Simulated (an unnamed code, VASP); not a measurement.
**Two plane-wave programs on MnSn2**

```
CELL_PARAMETERS angstrom
-3.32950 3.32950 2.72350
3.32950 -3.32950 2.72350
3.32950 3.32950 -2.72350
ATOMIC_POSITIONS crystal
Sn 0.83770 0.66230 0.50000
Sn 0.33770 0.83770 0.17540
Sn 0.16230 0.33770 0.50000
Sn 0.66230 0.16230 0.82460
Mn 0.75000 0.75000 0.00000
Mn 0.25000 0.25000 0.00000
```

Alike in both runs: task single point; functional PBE; k mesh 6 × 6 × 6; occupations fermi-dirac, width 0.05 eV; collinear spin, ferromagnetic start.

|  | VASP | unnamed code |
| --- | --- | --- |
| version | VASP 6.6.1 | unnamed code |
| potentials or method | VASP PAW PBE potentials, release 64 (Sn_d, Mn_pv) | unnamed-code PAW |
| plane-wave cutoff (eV) | 520 | 420 |
| valence electrons in the cell | 82 | 86 |

The unnamed code gave:

| Property | Result |
| --- | --- |
| gap on the k mesh at the Fermi level (eV) | none |
| pressure (GPa) | -1.0 |
| rms of the force components (eV/Å) | 0.080 |
| net moment per atom (μB) | 0.75 |
| size of the moment on the site where the two differ most (μB) | 0.08 |

Which values does VASP return?

gap on the k mesh at the Fermi level (eV): none; pressure (GPa): -1.0; rms of the force components (eV/Å): 0.081; net moment per atom (μB): 0.75; size of the moment on the site where the two differ most (μB): 0.11.

Site moments also hang on the region over which each program counts them. Atom by atom the forces differ by 0.001 eV/Å (rms over components). A gap of «none» marks a metal or a gap that the smearing closes. The functional is the same, so the differences come from potentials, cutoffs and numerics. The two sets of potentials don't hold the same shells in valence.

How long it took:

- unnamed code: 18 s of wall time on 2 threads of an Arm Neoverse V2, started by `dft run input.yaml --threads 2 --pin off --max-ram 5120MiB --backend cpu --events-out ev --progress --plain --runs-dir out`.

Each time is that of a single run on a shared host, so it is rough. A time includes anything else that the run computed. The unnamed code was a development build. These times show the scale of the cost.
